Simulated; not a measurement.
# W2N3: do energies and stresses tell the same story?

Computed with DFT PBEsol, scalar-relativistic, plane waves, PAW.

Cutoff 420 eV; k points 8×8×8 on the computed 10-atom cell (Γ-centred); Gaussian smearing, width 0.10 eV; no spin polarisation.

Relaxed cell: Cm, a = 4.978 Å, b = 8.566 Å, c = 5.315 Å, α = 90.00°, β = 108.34°, γ = 90.00°, 10 atoms in the primitive cell. Whether it is the stable form of this composition wasn't checked.

Energies at zero smearing and pressures from the stress tensor, at volumes with shape and atoms relaxed:
| V (Å³/atom) | E − E(first) (meV/atom) | P (GPa) |
| --- | --- | --- |
| 10.112 | 0.00 | 19.94 |
| 10.435 | -29.06 | 9.19 |
| 10.757 | -38.05 | 0.00 |
| 11.080 | -29.94 | -7.85 |
| 11.403 | -7.24 | -14.52 |

Question: Check P = −dE/dV between neighbouring volumes, and get the bulk modulus from the pressures alone.

Answer: With 1 eV/Å³ = 160.2 GPa:
```csv
middle V (Å³/atom),−ΔE/ΔV (GPa),mean P (GPa)
10.273,14.426,14.564
10.596,4.464,4.593
10.919,-4.025,-3.927
11.241,-11.268,-11.188
```

The two differ by 0.14 GPa at most. The mean of two end pressures misses the average over a step by about ΔV² P″/12, up to 0.14 GPa here; with that taken off 0.01 GPa remains. Around V = 10.757 Å³/atom, the two neighbours give B = −V ΔP/ΔV = 10.757 × 17.04 / 0.645 = 284.0 GPa, against B0 = 282.4 GPa from the Birch–Murnaghan fit of the energies.

Spin–orbit coupling is left out, which can shift energies with elements as heavy as these.

Wall times with 10 atoms in the input, where recorded: PBEsol fixed-volume relaxation (4 runs), 3.5 to 3.8 min each on 2 threads of Arm Neoverse V2; PBEsol single point, 5.4 min on 2 threads of Arm Neoverse V2; PBEsol cell relaxation, 7.8 min on 2 threads of Arm Neoverse V1. Each time covers all that its run computed. The hosts were shared, so the times are rough. The program was a development build.
